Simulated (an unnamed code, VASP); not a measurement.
# Cross-check of LiCl between VASP and the unnamed code

One calculation is typed for both programs; each brings its own data sets and cutoff. How far apart do they land? The cell is a member of a volume series, scaled by 0.97 from a relaxed one, so a pressure remains.

Method: plane waves, with VASP 6.6.1 beside it; single point at LDA and single point at r2SCAN, in the unnamed code.

### Step 1. The starting structure

It takes space group Fm-3m (No. 225, cubic). Conventional cell: a = 4.911 Å, b = 4.911 Å, c = 4.911 Å, α = 90.00°, β = 90.00°, γ = 90.00°. Nearest to Cl lie 6 Li at 2.46 Å. Nearest to Li lie 6 Cl at 2.46 Å. Farther neighbours and most contacts between anions are not listed.

### Step 2. The unnamed code: single point, LDA

The unnamed code runs on its default PAW (the set named soft_2) files.

With cell and atoms fixed, the geometry can't cause a difference; cores, projectors, grids and the points listed under the comparison can.

File input.yaml:

```yaml
crystal:
  lattice:
    - [0.0, 2.45541605, 2.45541605]
    - [2.45541605, 0.0, 2.45541605]
    - [2.45541605, 2.45541605, 0.0]
  atoms:
    - { symbol: Cl, position: [0.5, 0.5, 0.5] }
    - { symbol: Li, position: [0.0, 0.0, 0.0] }
hamiltonian:
  xc: lda
  pseudopotentials: { kind: paw }
kpoints:
  mp_grid: { grid: [8, 8, 8] }
scf:
  occupations: { method: gaussian, width: 0.03 }
  n_extra_bands: 4
output:
  forces: true
  stress: true
  eigenvalues: true
```

Command:

```
$ dft run input.yaml --threads 2 --pin off --max-ram 4608MiB --backend cpu --events-out ev --progress --plain --runs-dir out
```

Numbers of over 12 decimals in the logs are rounded to 6 here.

The program printed:

```text
scf.n_extra_bands = 4 over 5 filled bands (N_el = 10.0): the run solves 9 bands
Engine: dft, aarch64-unknown-linux-gnu
Pseudopotentials: kind: paw
Pseudopotential: Cl, paw, valence charge 7, recommended cutoff 420 eV (normal), Cl.paw
Pseudopotential: Li, paw, valence charge 3, recommended cutoff 420 eV (normal), Li.paw
Functional definition: SPW92
  exchange = slater_x
  correlation = pw_c
Crystal: 2 atoms, lattice volume = 29.608 Å³
Basis set: ecut = 420 eV, 561 PW (Γ)
Bands: 9, of which v1, the nominal top of the filled ones, is band 5 counted from 1 (4 counted from 0)
Symmetry: 48 space group operations
Space group: Fm-3m (ITA 225), of the structure as read, at distance tolerance 3.1e-5 Å
k-points: 29 of 512
Non-local potential: Cl, projectors of the file, l = 0: 2, l = 1: 2, l = 2: 2
Non-local potential: Li, projectors of the file, l = 0: 3, l = 1: 2, l = 2: 1
PAW form: soft (Blöchl's): semilocal exchange-correlation on the pseudo side does not see the compensation charge
PAW frozen core: Cl, regenerated for the run's functional, and the local potential with it (the file was generated under x = pbe(κ = 0.804, μ = 0.219515), c = pbe(β = 0.066725))
PAW one-centre angular grid: Cl, 110 points (default); XC on 64 Gauss nodes
PAW one-centre angular grid: Li, 110 points (default); XC on 64 Gauss nodes
Initial density: superposition of atomic densities (neutral atoms: chi_scale 0, normalization atom), corrected by the library's trained network
Initial wavefunctions: pseudopotential atomic-orbital guess
Functional: x = slater, c = lda
SCF iter   1: F=—  HF=-1249.479987 eV  |F-HF|=—  |Δ(HF+E_count)|=         —  Δρ=7.30e-3  dr2=1.09e-2  ethr=1.77e-3  ⟨swp⟩=5.2  Hψ=1809  notcnv=0
preconditioner: auto → none  [insulator: Δε(μ)=6.455 eV  Ē_g=14.481 eV  σ=0.030 eV  W_gap=1.00  n_scr=8 (ndim 8)  ℏωp=19.3 eV  f_vac=0.000  D(μ)=0.00/eV (n_scr^D=0)  ε∞_Penn≈2.8]
SCF iter   2: F=—  HF=-1249.473223 eV  |F-HF|=—  |Δ(HF+E_count)|=   6.76e-3  Δρ=3.20e-3  dr2=1.26e-3  ethr=1.09e-4  ⟨swp⟩=2.9  Hψ=750  notcnv=0
SCF iter   3: F=—  HF=-1249.472201 eV  |F-HF|=—  |Δ(HF+E_count)|=   1.02e-3  Δρ=5.61e-4  dr2=1.07e-4  ethr=1.26e-5  ⟨swp⟩=2.0  Hψ=494  notcnv=0
SCF iter   4: F=—  HF=-1249.472165 eV  |F-HF|=—  |Δ(HF+E_count)|=   3.58e-5  Δρ=9.61e-5  dr2=1.23e-6  ethr=1.07e-6  ⟨swp⟩=2.4  Hψ=362  notcnv=0
SCF iter   5: F=—  HF=-1249.472168 eV  |F-HF|=—  |Δ(HF+E_count)|=   2.76e-6  Δρ=5.51e-6  dr2=6.40e-9  ethr=1.23e-8  ⟨swp⟩=2.3  Hψ=394  notcnv=0
SCF iter   6: F=-1249.472168 eV  HF=-1249.472168 eV  |F-HF|=2.27e-12  |Δ(HF+E_count)|=   1.20e-9  Δρ=5.46e-7  dr2=2.22e-11  ethr=6.40e-11  ⟨swp⟩=1.2  Hψ=792  notcnv=0
SCF 1 converged in 6 iterations: F = -1249.472168 eV  dr2 = 2.22e-11
  greatest PAW one-centre occupation: 1.000 electrons in one spin orbital (limit 2), on the Li atom at site 1 (counted from 0), in its partial waves of l = 0
SCF converged after 6 iterations
Free energy (F): -1249.472168 eV
Harris-Foulkes:  -1249.472168 eV  (|F-HF|=2.27e-12)
Internal energy: -1249.472168 eV  (E = F + TS)
E sigma→0 (E₀):  -1249.472168 eV
Fermi energy:    5.977037 eV
--- Per-component energies (eV) ---
  E_band       = -93.154994
  E_kinetic    = 184.943046
  E_local      = -297.937873  (includes V_loc(G=0)·N_el)
  E_nonlocal   = -2.649150
  E_hartree    = 84.595856
  E_xc         = -117.739945
  E_vxc        = -136.878457  (∫ρ·V_xc dr)
  E_paw        = -643.901574  (= ΣΔE_a)
  E_vpaw       = -9.824419  (= ΣTr[D̂ρ^β])
  E_aug_tail   = 0.000123  (compensation charges beyond the density's cutoff)
  E_ewald      = -456.973142
  E_core_change = 0.190492  (= ΣΔE_core)
  E_smearing   = -0.000000  (= −TS)
  E_closure    = 0.000000  (closes the sum)
  Σ components = -1249.472168   (vs F -1249.472168, Δ=0.00e0)
--- Forces (eV/Å), atoms counted from 1 ---
  atom   1  Cl     0.00000000     0.00000000     0.00000000
  atom   2  Li    -0.00000000    -0.00000000    -0.00000000
  max |Σ_I F_I| component: 1.30e-30 eV/Å
--- Stress (GPa, compression-positive) ---
        1.427809       0.000000      -0.000000
        0.000000       1.427809       0.000000
       -0.000000       0.000000       1.427809
  P = ⅓ Tr σ = 1.4278 GPa (14.278 kbar)
--- Band table (eV; the first three rows and the last of 29) ---
  k-point 0: bands = ["-39.5597", "-11.1467", "2.7180", "2.7180", "2.7180", "9.5368", "14.3638", "14.3638", "14.3638"]
  k-point 1: bands = ["-39.5587", "-11.0467", "2.0707", "2.6653", "2.6653", "9.9896", "13.6703", "14.3396", "14.3396"]
  k-point 2: bands = ["-39.5564", "-10.7879", "0.7794", "2.5468", "2.5468", "10.0598", "13.1695", "13.1695", "14.0018"]
  k-point 28: bands = ["-39.5513", "-10.0190", "0.0059", "0.0059", "1.3898", "12.4712", "12.7936", "13.2314", "13.2314"]
```

Elapsed: 0.77 s, on 2 threads of Arm Neoverse N1, shared host; peak memory 0.24 GiB.

In the SCF lines HF is the Harris–Foulkes energy and dr2 the Hartree energy of the density residual, in eV; the loop may stop once dr2 is under the threshold and the program's other checks hold. Hψ counts applications of the Hamiltonian.

The run ends at a pressure of 1.43 GPa.

### Step 3. VASP: single point, LDA

The same cell, functional (in two slightly different forms), mesh and smearing now go to VASP, with its own data sets and cutoff.

Lines of VASP's logs that name or quote its potential files are left out.

The input asks for a relaxation, which ended at its first step since no free force or stress exceeded the threshold; so it serves as a single point.

File INCAR:

```
SYSTEM = LiCl
PREC = Accurate
ENCUT = 700
EDIFF = 1E-07
NELM = 100
ISMEAR = 0
SIGMA = 0.03
LREAL = .FALSE.
ALGO = Normal
GGA = CA
NBANDS = 11
LORBIT = 11
LWAVE = .FALSE.
LCHARG = .FALSE.
KPAR = 4
IBRION = 2
NSW = 50
ISIF = 4
EDIFFG = -0.002
```

File POSCAR:

```
LiCl
1.0
    0.0000000000      2.4554160510      2.4554160510
    2.4554160510      0.0000000000      2.4554160510
    2.4554160510      2.4554160510      0.0000000000
Cl Li
1 1
Direct
    0.5000000000      0.5000000000      0.5000000000
    0.0000000000      0.0000000000      0.0000000000
```

File KPOINTS:

```
Automatic mesh
0
Gamma
8 8 8
0 0 0
```

Potentials, in the order of the species: Cl and Li_sv (LDA family, release 64).

Command:

```
$ mpirun -np 4 vasp_std
```

The program printed:

```text
[banner, memory and clock lines left out]
running    4 mpi-ranks, on    1 nodes
 distrk:  each k-point on    1 cores,    4 groups
 distr:  one band on    1 cores,    1 groups

 POSCAR found type information on POSCAR ClLi
 POSCAR found :  2 types and       2 ions
 LDA part: xc-table for (Slater(with rela. corr.)+CA(PZ))
 , standard interpolation
 POSCAR, INCAR and KPOINTS ok, starting setup
 FFT: planning ... GRIDC
 FFT: planning ... GRID_SOFT
 FFT: planning ... GRID
 WAVECAR not read
 entering main loop
       N       E                     dE             d eps       ncg     rms          rms(c)
DAV:   1     0.454546035245E+02    0.45455E+02   -0.52093E+03   638   0.105E+03
DAV:   2    -0.560435214768E+01   -0.51059E+02   -0.49217E+02   808   0.170E+02
DAV:   3    -0.809924351167E+01   -0.24949E+01   -0.24880E+01   844   0.391E+01
DAV:   4    -0.815872280749E+01   -0.59479E-01   -0.59426E-01   938   0.574E+00
DAV:   5    -0.815924820908E+01   -0.52540E-03   -0.52540E-03   812   0.537E-01    0.261E+00
DAV:   6    -0.809837690804E+01    0.60871E-01   -0.10630E-01   822   0.160E+00    0.180E+00
DAV:   7    -0.809085915989E+01    0.75177E-02   -0.30492E-02   925   0.951E-01    0.848E-01
DAV:   8    -0.809069521807E+01    0.16394E-03   -0.25139E-03   915   0.357E-01    0.119E-01
DAV:   9    -0.809067292692E+01    0.22291E-04   -0.99231E-05   777   0.712E-02    0.237E-02
DAV:  10    -0.809067928370E+01   -0.63568E-05   -0.65962E-06   805   0.205E-02    0.563E-03
DAV:  11    -0.809067920069E+01    0.83011E-07   -0.79115E-07   765   0.670E-03
   1 F= -.80906792E+01 E0= -.80906792E+01  d E =-.809068E+01
 curvature:   0.00 expect dE= 0.000E+00 dE for cont linesearch  0.000E+00
 trial: gam= 0.00000 g(F)=  0.964E-61 g(S)=  0.867E-33 ort = 0.000E+00 (trialstep = 0.100E+01)
 search vector abs. value=  0.100E-09
 reached required accuracy - stopping structural energy minimisation
```

Parts of OUTCAR (step 3):

```text
ion  position               nearest neighbor table
   1  0.500  0.500  0.500-   2 2.46   2 2.46   2 2.46   2 2.46   2 2.46   2 2.46
   2  0.000  0.000  0.000-   1 2.46   1 2.46   1 2.46   1 2.46   1 2.46   1 2.46

  LATTYP: Found a face centered cubic cell.
 ALAT       =     4.9108321020

 Subroutine GETGRP returns: Found 48 space group operations
 (whereof 48 operations were pure point group operations)

The static configuration has the point symmetry O_h .

 Found     29 irreducible k-points:

   k-points           NKPTS =     29   k-points in BZ     NKDIM =     29   number of bands    NBANDS=     11

   dimension x,y,z NGX =    30 NGY =   30 NGZ =   30
   dimension x,y,z NGXF=    60 NGYF=   60 NGZF=   60

   ENCUT  =  700.0 eV  51.45 Ry    7.17 a.u.   7.49  7.49  7.49*2*pi/ulx,y,z

   NELECT =      10.0000    total number of electrons

 k-points in reciprocal lattice and weights: Automatic mesh
   0.00000000  0.00000000  0.00000000       0.002
   0.12500000  0.00000000  0.00000000       0.016
   0.25000000  0.00000000  0.00000000       0.016
   0.37500000  0.00000000  0.00000000       0.016
   0.50000000  0.00000000  0.00000000       0.008
   0.12500000  0.12500000  0.00000000       0.012
   0.25000000  0.12500000  0.00000000       0.047
   0.37500000  0.12500000  0.00000000       0.047
   0.50000000  0.12500000  0.00000000       0.047
[...]
-0.37500000  0.50000000  0.12500000       0.023
  -0.25000000  0.50000000  0.25000000       0.012

 average (electrostatic) potential at core
       1 -95.7153       2 -63.5978

 E-fermi :   1.6672

 k-point     1 :       0.0000    0.0000    0.0000
  band No.  band energies     occupation
      1     -40.7690      2.00000
      2     -12.3078      2.00000
      3       1.5339      2.00000
      4       1.5339      2.00000
      5       1.5339      2.00000
      6       8.3680      0.00000
      7      13.3661      0.00000
      8      13.3661      0.00000
      9      13.3661      0.00000
     10      16.4043      0.00000
    ...

 k-point     2 :       0.1250    0.0000    0.0000
  band No.  band energies     occupation
      1     -40.7681      2.00000
      2     -12.2073      2.00000
      3       0.8868      2.00000
      4       1.4812      2.00000
      5       1.4812      2.00000
      6       8.8200      0.00000
      7      12.6094      0.00000
      8      13.3153      0.00000
      9      13.3153      0.00000
     10      14.7134      0.00000
    ...

 k-point     3 :       0.2500    0.0000    0.0000
  band No.  band energies     occupation
      1     -40.7658      2.00000
      2     -11.9467      2.00000
      3      -0.4055      2.00000
      4       1.3625      2.00000
      5       1.3625      2.00000
      6       8.9004      0.00000
      7      12.0934      0.00000
      8      12.0934      0.00000
      9      12.8861      0.00000
     10      15.6289      0.00000
    ...

  Total        0.2468024      0.2468024      0.2468024      0.0000000      0.0000000      0.0000000
  in kB       13.3553299     13.3553299     13.3553299      0.0000000      0.0000000      0.0000000
  external PRESSURE =      13.3553299 kB  Pullay stress =       0.0000000 kB

  energy-cutoff  :      700.00
  volume of cell :       29.61
      direct lattice vectors                 reciprocal lattice vectors
     0.000000000  2.455416051  2.455416051    -0.203631478  0.203631478  0.203631478
     2.455416051  0.000000000  2.455416051     0.203631478 -0.203631478  0.203631478
     2.455416051  2.455416051  0.000000000     0.203631478  0.203631478 -0.203631478

 POSITION                                       TOTAL-FORCE (eV/Angst)
 -----------------------------------------------------------------------------------
      2.45542      2.45542      2.45542        -0.000000     -0.000000      0.000000
      0.00000      0.00000      0.00000         0.000000      0.000000     -0.000000
 -----------------------------------------------------------------------------------
    total drift:                               -0.000000     -0.000000      0.000000

  FREE ENERGIE OF THE ION-ELECTRON SYSTEM (eV)
  ---------------------------------------------------
  free  energy   TOTEN  =        -8.0906792007 eV

  energy  without entropy=       -8.0906792007  energy(sigma->0) =       -8.09067920

 reached required accuracy - stopping structural energy minimisation

 total charge
# of ion       s       p       d       tot
------------------------------------------
    1        1.586   3.587   0.000   5.172
    2        2.012   0.061   0.000   2.073
--------------------------------------------------
tot          3.598   3.648   0.000   7.245

[... 3 further parts left out ...]
```

The run keeps the 48 symmetry operations of its start, so it cannot find a distortion of lower symmetry.

### Step 4. Side by side

Known differences besides the PAW data sets themselves: the two LDA forms differ slightly; the cutoff is 420 eV in the unnamed code and 700 eV in VASP; the unnamed code makes its cores anew for this functional, VASP keeps those of its LDA data sets. Total energies have different zeros and are not compared.

The two programs side by side:

```tsv
quantity	unnamed code	VASP	difference
pressure (GPa)	1.43	1.34	+0.09
gap on the k mesh (eV)	6.518	6.545	-0.027
```

### Step 5. The unnamed code: single point, LDA

A single point gives forces, pressure and levels at one fixed geometry, so differences don't come from the geometry; what else differs is listed under the comparison. The cell compared in this pair holds 31.44 Å³, against 29.61 Å³ for the pair before.

The cell is a member of a volume series, scaled by 1.03 from a relaxed one, so a pressure remains.

input.yaml, the sections that differ from step 2:

```yaml
crystal:
  lattice:
    - [0.0, 2.50503378, 2.50503378]
    - [2.50503378, 0.0, 2.50503378]
    - [2.50503378, 2.50503378, 0.0]
  atoms:
    - { symbol: Cl, position: [0.5, 0.5, 0.5] }
    - { symbol: Li, position: [0.0, 0.0, 0.0] }
# hamiltonian, kpoints, scf, output: as in step 2
```

Command:

```
$ dft run input.yaml --threads 2 --pin off --max-ram 4608MiB --backend cpu --events-out ev --progress --plain --runs-dir out
```

The program printed:

```text
[...]
Crystal: 2 atoms, lattice volume = 31.439 Å³
Basis set: ecut = 420 eV, 609 PW (Γ)
Bands: 9, of which v1, the nominal top of the filled ones, is band 5 counted from 1 (4 counted from 0)
Symmetry: 48 space group operations
[...]
k-points: 29 of 512
[...]
Free energy (F): -1249.473521 eV
[...]
Internal energy: -1249.473521 eV  (E = F + TS)
E sigma→0 (E₀):  -1249.473521 eV
Fermi energy:    5.338498 eV
[...]
--- Stress (GPa, compression-positive) ---
       -1.057671       0.000000       0.000000
        0.000000      -1.057671      -0.000000
        0.000000      -0.000000      -1.057671
  P = ⅓ Tr σ = -1.0577 GPa (-10.577 kbar)
--- Band table (eV; the first three rows and the last of 29) ---
[...]
[key lines of the parts left out:]
SCF converged after 6 iterations
```

Wall time 0.76 s (2 threads); peak memory 0.24 GiB; 1.1 s of CPU time.

The run ends at a pressure of -1.06 GPa.

### Step 6. VASP: single point, LDA

The same cell, functional (in two slightly different forms), mesh and smearing now go to VASP, with its own data sets and cutoff.

The input asks for a relaxation, which ended at its first step since no free force or stress exceeded the threshold; so it serves as a single point.

INCAR is that of step 3.

File POSCAR:

```
LiCl
1.0
    0.0000000000      2.5050337838      2.5050337838
    2.5050337838      0.0000000000      2.5050337838
    2.5050337838      2.5050337838      0.0000000000
Cl Li
1 1
Direct
    0.5000000000      0.5000000000      0.5000000000
    0.0000000000      0.0000000000      0.0000000000
```

KPOINTS is that of step 3.

Command:

```
$ mpirun -np 4 vasp_std
```

The program printed:

```text
[... set-up lines as in an earlier step ...]
 entering main loop
       N       E                     dE             d eps       ncg     rms          rms(c)
DAV:   1     0.490318703686E+02    0.49032E+02   -0.50067E+03   638   0.105E+03
DAV:   2    -0.549137766112E+01   -0.54523E+02   -0.50879E+02   814   0.168E+02
DAV:   3    -0.809553316687E+01   -0.26042E+01   -0.25971E+01   813   0.399E+01
DAV:   4    -0.816279491512E+01   -0.67262E-01   -0.67205E-01   891   0.631E+00
[...]
DAV:   9    -0.809214011338E+01    0.18261E-04   -0.98570E-05   790   0.733E-02    0.260E-02
DAV:  10    -0.809214796650E+01   -0.78531E-05   -0.73867E-06   789   0.212E-02    0.684E-03
DAV:  11    -0.809214786996E+01    0.96543E-07   -0.94964E-07   770   0.703E-03
   1 F= -.80921479E+01 E0= -.80921479E+01  d E =-.809215E+01
[...]
reached required accuracy - stopping structural energy minimisation
```

Parts of OUTCAR (step 6):

```text
  Total       -0.2243316     -0.2243316     -0.2243316      0.0000000     -0.0000000      0.0000000
  in kB      -11.4322143    -11.4322143    -11.4322143      0.0000000     -0.0000000      0.0000000
  external PRESSURE =     -11.4322143 kB  Pullay stress =       0.0000000 kB

 POSITION                                       TOTAL-FORCE (eV/Angst)
 -----------------------------------------------------------------------------------
      2.50503      2.50503      2.50503         0.000000      0.000000      0.000000
      0.00000      0.00000      0.00000        -0.000000     -0.000000     -0.000000
 -----------------------------------------------------------------------------------
    total drift:                               -0.000000     -0.000000      0.000000

  FREE ENERGIE OF THE ION-ELECTRON SYSTEM (eV)
  ---------------------------------------------------
  free  energy   TOTEN  =        -8.0921478700 eV

  energy  without entropy=       -8.0921478700  energy(sigma->0) =       -8.09214787

[... 2 parts as in an earlier step ...]

[... 2 further parts left out ...]
[key lines of the parts left out:]
E-fermi :   1.3052
```

### Step 7. Side by side

Compared:

```tsv
quantity	unnamed code	VASP	difference
pressure (GPa)	-1.06	-1.14	+0.09
gap on the k mesh (eV)	6.415	6.429	-0.014
```

(Continued in part 2 of 2.)

[Lines on the potential files, build, host, timing and source positions are cut from VASP's logs without a mark.]

[Logs are printed without paths, hosts, clocks, repeated set-up lines and the standing remarks that a program may print on its own settings, such as how far it seeks lower states.]

[Hosts, paths, dates, database ids (printed as entryN), source tags and the programs' standing remarks are cut or masked in the printed files.]
